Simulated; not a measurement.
Choice of functional: Au

```
Au
1.0
     0.00000    2.04550    2.04550
     2.04550    0.00000    2.04550
     2.04550    2.04550    0.00000
Au
1
Direct
  0.00000 0.00000 0.00000
```

The geometry is COD entry 9013036, unchecked; take it as a test cell. It was measured hot, at 574 K.

Spin–orbit coupling is left out, though it moves levels of the heavy atoms by tenths of an eV or more.

One fixed cell is solved with several functionals by LAPW (all electrons), scalar-relativistically. A positive pressure means that the functional wants a larger cell.

The runs use a Γ-centred 14×14×14 k mesh, Fermi–Dirac smearing of 0.08 eV, basis error target 0.25 meV/atom, no spin polarisation.

```tsv
setting	P (GPa)	lowest level at Γ above −25 eV, from the valence-band top or, without a gap, the Fermi level (eV)
PBE	7.80	-9.79
LDA	?	-9.86
PBEsol	?	-9.84
r²SCAN	4.00	-10.00
```

Task: What belongs in the row "PBEsol", column "P (GPa)"?

Result: -1.05.

Task: Fill in "P (GPa)" for the row "LDA".

Result: -5.68.

Run times: 4 timed runs behind this took 18 to 24 s of wall time each, on one thread of Arm Neoverse V1 or Arm Neoverse V2. Launch command: `dft run input.yaml --threads 1 --pin off --max-ram 2048MiB --backend cpu --events-out ev --progress --plain --runs-dir out`. The hosts were shared, and the program was a development build.
